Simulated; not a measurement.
An input for a plane-wave PAW code:

```yaml
crystal:
  lattice:
    - [4.249130196, 0.0, -0.0151077416]
    - [0.0, 6.9729086576, 0.0]
    - [-3.1024501513, 0.0, 10.3160345067]
  atoms:
    - { symbol: As, position: [0.464684494, 0.3501829389, 0.1722794353] }
    - { symbol: As, position: [0.535315506, 0.8501829389, 0.3277205647] }
    - { symbol: As, position: [0.535315506, 0.6498170611, 0.8277205647] }
    - { symbol: As, position: [0.464684494, 0.1498170611, 0.6722794353] }
    - { symbol: As, position: [0.2786681573, 0.6229008305, 0.449769108] }
    - { symbol: As, position: [0.7213318427, 0.1229008305, 0.050230892] }
    - { symbol: As, position: [0.7213318427, 0.3770991695, 0.550230892] }
    - { symbol: As, position: [0.2786681573, 0.8770991695, 0.949769108] }
    - { symbol: La, position: [0.9095979722, 0.6833271268, 0.138127715] }
    - { symbol: La, position: [0.0904020278, 0.1833271268, 0.361872285] }
    - { symbol: La, position: [0.0904020278, 0.3166728732, 0.861872285] }
    - { symbol: La, position: [0.9095979722, 0.8166728732, 0.638127715] }
basis:
  ecutwfc: 420
  ecutrho_ratio: 4
kpoints:
  mp_grid: { grid: [6, 4, 4] }
hamiltonian:
  xc: lda
scf:
  occupations: { method: gaussian, width: 0.05 }
output:
  forces: true
  stress: true
  eigenvalues: true
  populations: true
  hubbard: { sites: [{ species: La, l: f }] }
```

Launched as:
```sh
dft run input.yaml --threads 4 --pin off --max-ram 8192MiB --backend cpu --events-out ev --progress --plain --runs-dir out
```

The chain of runs began from a structure of the Materials Project database, expanded in volume; all values here are this work's own. Such entries can be computed or ordered models and not known phases.

Q: Before reading the output: what should come out?

A: Pressure -4.8 GPa, gap on the mesh 0.14 eV (close to the smearing width), largest force component 0.137 eV/Å (LDA, scalar-relativistic).

The output:

```
La: projections on atomic orbitals take those of the free atom [Kr 4d10] 4f0 5s2 5p6 5d1 6s2, of charge +0.00 (hamiltonian.pseudopotentials.projection_atoms); the dataset's partial waves leave at most 1.9e-5 of an orbital's norm unspanned inside its sphere
Pseudopotentials: kind: paw
Pseudopotential: As, paw, valence charge 15, recommended cutoff 420 eV (normal), As.paw
Pseudopotential: La, paw, valence charge 11, recommended cutoff 420 eV (normal), La.paw
Crystal: 12 atoms, lattice volume = 305.325 Å³
Basis set: ecut = 420 eV, 5965 PW (Γ)
Bands: 99, of which v1, the nominal top of the filled ones, is band 82 counted from 1 (81 counted from 0)
Symmetry: 4 space group operations
Space group: P21/c (ITA 14), of the structure as read, at distance tolerance 6.7e-5 Å
k-points: 42 of 96
Initial density: superposition of atomic densities (neutral atoms: chi_scale 0, normalization atom), corrected by the library's trained network
Initial wavefunctions: pseudopotential atomic-orbital guess
Functional: x = slater, c = lda
```

```
SCF iter   1: F=—  HF=-62506.545010 eV  |F-HF|=—  |Δ(HF+E_count)|=         —  Δρ=5.73e-3  dr2=5.30e-2
SCF iter   2: F=—  HF=-62506.527143 eV  |F-HF|=—  |Δ(HF+E_count)|=   1.79e-2  Δρ=3.01e-3  dr2=1.37e-2
SCF iter   3: F=—  HF=-62506.525901 eV  |F-HF|=—  |Δ(HF+E_count)|=   1.24e-3  Δρ=4.13e-4  dr2=4.18e-4
SCF iter   4: F=—  HF=-62506.525874 eV  |F-HF|=—  |Δ(HF+E_count)|=   2.64e-5  Δρ=1.27e-4  dr2=6.54e-5
SCF iter   5: F=—  HF=-62506.525921 eV  |F-HF|=—  |Δ(HF+E_count)|=   4.64e-5  Δρ=3.27e-5  dr2=3.80e-6
SCF iter   6: F=—  HF=-62506.525920 eV  |F-HF|=—  |Δ(HF+E_count)|=   3.28e-7  Δρ=1.04e-5  dr2=2.95e-7
SCF iter   7: F=-62506.525920 eV  HF=-62506.525920 eV  |F-HF|=1.80e-8  |Δ(HF+E_count)|=   6.35e-8  Δρ=1.96e-6  dr2=1.61e-8
```

```
SCF 1 converged in 7 iterations: F = -62506.525920 eV  dr2 = 1.61e-8
SCF converged after 7 iterations
Free energy (F): -62506.525920 eV
E sigma→0 (E₀):  -62506.525854 eV
Entropy (-TS):   -0.000133 eV (-0.011 meV/atom)
Fermi energy:    10.738376 eV
--- Forces (eV/Å), atoms counted from 1 ---
  atom   1  As     0.09110866    -0.06776168    -0.04626417
  atom   2  As    -0.09110866    -0.06776168     0.04626417
  atom   3  As    -0.09110866     0.06776168     0.04626417
  atom   4  As     0.09110866     0.06776168    -0.04626417
  atom   5  As     0.13706904     0.01325890     0.00281250
  atom   6  As    -0.13706904     0.01325890    -0.00281250
  atom   7  As    -0.13706904    -0.01325890    -0.00281250
  atom   8  As     0.13706904    -0.01325890     0.00281250
  atom   9  La    -0.01681453     0.05087704     0.01875498
  atom  10  La     0.01681453     0.05087704    -0.01875498
  atom  11  La     0.01681453    -0.05087704    -0.01875498
  atom  12  La    -0.01681453    -0.05087704     0.01875498
--- Stress (GPa, compression-positive) ---
       -4.905590       0.000000      -0.034872
        0.000000      -4.760739       0.000000
       -0.034872       0.000000      -4.731828
  P = ⅓ Tr σ = -4.7994 GPa (-47.994 kbar)
--- Löwdin populations: 12 sites ---
  site symbol       q [e]
     0     As     15.2170
     1     As     15.2170
     2     As     15.2170
     3     As     15.2170
     4     As     15.0419
     5     As     15.0419
     6     As     15.0419
     7     As     15.0419
     8     La     10.6737
     9     La     10.6737
    10     La     10.6737
    11     La     10.6737
--- Occupation matrices: 4 shells (Löwdin-built; ε = 2.00e-2, provisional) ---
  La8 f_4F -      Tr n = 0.1125  λ = 0.009 0.011 0.012 0.013 0.020 0.022 0.027
  La9 f_4F -      Tr n = 0.1125  λ = 0.009 0.011 0.012 0.013 0.020 0.022 0.027
  La10 f_4F -      Tr n = 0.1125  λ = 0.009 0.011 0.012 0.013 0.020 0.022 0.027
  La11 f_4F -      Tr n = 0.1125  λ = 0.009 0.011 0.012 0.013 0.020 0.022 0.027
```

Run time: 26 s on 4 threads of Arm Neoverse V2, on a shared host, peak memory 1.4 GiB.

These numbers lack spin–orbit coupling. A gap on the mesh alone may be smaller, or close, between its points.
